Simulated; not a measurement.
MgRh₂O₄: do the settings matter for the field gradients?

Cell: a structure deposited in the COD, ions relaxed with PBE at fixed cell.

Space group Fd-3m:1 (No. 227); a = 8.5300 Å.

| site | Wyckoff | site symmetry | x | y | z |
| --- | --- | --- | --- | --- | --- |
| Mg | 8a | -43m | 0.5000 | 0.5000 | 0.0000 |
| Rh | 16d | .-3m | 0.1250 | 0.1250 | 0.6250 |
| O | 32e | .3m | 0.8847 | 0.8847 | 0.3847 |

One atom of each set is listed; the run and its k-mesh use a cell of 14 atoms with edges of 6.03, 6.03, 6.03 Å.

Reference run. Level of theory: DFT, PBE, plane waves and PAW, scalar-relativistic, 420 eV cutoff, Γ-centred 4×4×4 k-points, Fermi–Dirac smearing 0.02 eV.

(1) The input is changed as follows: `scf.eigensolver.kind`: not typed → davidson; `basis.ecutwfc`: not typed → 250 eV. What happens to V_zz (10²¹ V/m²) and η?

## Answers

(1) 

```tsv
site	V_zz reference	η reference	V_zz changed	η changed
Rh	-3.02	0.00	-3.52	0.00
O	-1.90	0.00	-1.67	0.00
```

The largest change of V_zz is on Rh, from -3.02 to -3.52. In per cent, |V_zz| changes by +17 on Rh, -12 on O (all sites that start above 0.5). Sites without a gradient aren't listed. At these positions, which the reference run relaxed to, the changed run has forces up to 0.7 eV/Å, so its atoms aren't at their own equilibrium. New warnings: cutoff below recommended. In the changed run the cutoff of 250 eV lies below the one recommended for these PAW files, so its values aren't converged ones.

On the reference run: At this cell the PBE pressure is 6 GPa, so with PBE the cell would grow if it were relaxed. Without spin–orbit coupling (the program notes it for Rh) the gradients can shift by some per cent, and by up to a factor of two, as the program warns. With these PAW files V_zz is typically within 2 to 3 % of all-electron values, but misses above 10 % occur on Rh.

Of two timed runs behind this (inputs of 14 atoms), the shorter needed 7.2 s of wall time and the longer 20 s, on one thread of Arm Neoverse V2. Launch command: `dft run input.yaml --threads 1 --pin off --max-ram 3072MiB --backend cpu --events-out ev --progress --plain --runs-dir out`. The hosts were shared, and the program was a development build.
